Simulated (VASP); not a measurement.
CuO (Tenorite):

```xyz
4
Lattice="2.3418 -1.7113 0.0000 2.3418 1.7113 0.0000 -0.8500 0.0000 5.0579" Properties=species:S:1:pos:R:3 pbc="T T T"
Cu    0.7459   -0.8557    2.5289
Cu    1.1709    0.8557    0.0000
O     1.7043    0.2793    3.7934
O     2.1293   -0.2793    1.2645
```

| Quantity | Value |
| --- | --- |
| Program | VASP 6.6.1 |
| Task | relaxation of cell and atoms |
| Functional | PBE |
| Potentials or basis | VASP PAW PBE potentials, release 64 (Cu, O) |
| Cutoff | 600 eV |
| k mesh | 10 × 10 × 5 |
| Occupations | fermi-dirac, width 0.05 eV |
| Spin | no spin polarisation |

At the start: pressure 6.3 GPa; volume 10.13 Å³/atom.

How do energy, volume and symmetry change on relaxing?

Over 47 steps the energy falls by 47.8 meV/atom and the volume is 11.20 Å³/atom (+10.5 %); space group Cccm (No. 66, to 0.05 Å).

The path:
| step | energy change (eV) | largest force (eV/Å) | pressure (GPa) | volume (Å³) |
| --- | --- | --- | --- | --- |
| 1 | 0.0000 | 0.2189 | 6.32 | 40.54 |
| 3 | -0.0344 | 0.2877 | -0.49 | 42.21 |
| 5 | -0.0762 | 0.0536 | 0.15 | 42.86 |
| 7 | -0.0797 | 0.0648 | 0.81 | 43.09 |
| 9 | -0.1189 | 0.0052 | -1.09 | 44.29 |
| 11 | -0.1534 | 0.0425 | -3.14 | 45.82 |
| 13 | -0.1706 | 0.0373 | 0.09 | 44.99 |
| 15 | -0.1783 | 0.0324 | -0.26 | 45.09 |
| 17 | -0.1827 | 0.0244 | 0.81 | 44.31 |
| 19 | -0.1871 | 0.0285 | 0.24 | 44.65 |
| 21 | -0.1875 | 0.0370 | -0.27 | 44.78 |
| 23 | -0.1877 | 0.0413 | -0.49 | 44.88 |
| 25 | -0.1887 | 0.0497 | -0.49 | 44.91 |
| 27 | -0.1901 | 0.0458 | 0.06 | 44.75 |
| 29 | -0.1901 | 0.0440 | 0.16 | 44.72 |
| 31 | -0.1903 | 0.0313 | 0.18 | 44.73 |
| 33 | -0.1906 | 0.0068 | -0.17 | 44.82 |
| 35 | -0.1907 | 0.0102 | -0.13 | 44.82 |
| 37 | -0.1907 | 0.0405 | 0.30 | 44.70 |
| 39 | -0.1909 | 0.0247 | 0.12 | 44.75 |
| 41 | -0.1911 | 0.0015 | 0.05 | 44.74 |
| 43 | -0.1912 | 0.0023 | -0.21 | 44.85 |
| 45 | -0.1913 | 0.0025 | -0.15 | 44.82 |
| 47 | -0.1913 | 0.0030 | -0.05 | 44.81 |

Final structure:
```
Cu O
1.0
     2.13192   -2.02744    0.16551
     2.13192    2.02744    0.16551
    -0.41613    0.00000    5.15140
Cu O
2 2
Direct
  0.50000 0.00000 0.50000
  0.00000 0.50000 0.00000
  0.49935 0.50065 0.75000
  0.50065 0.49935 0.25000
```

Caveat: the volume moved by +11 % from the deposited cell, more than functionals usually miss; the run has no spin polarisation.

Run time: the PBE cell relaxation behind this (4 atoms in its input) needed 40 min of wall time on one MPI rank of Intel Xeon Platinum 8259CL (Skylake/Cascade Lake). The command was `mpirun -np 1 vasp_std > vasp.out`. The host was shared with other jobs.
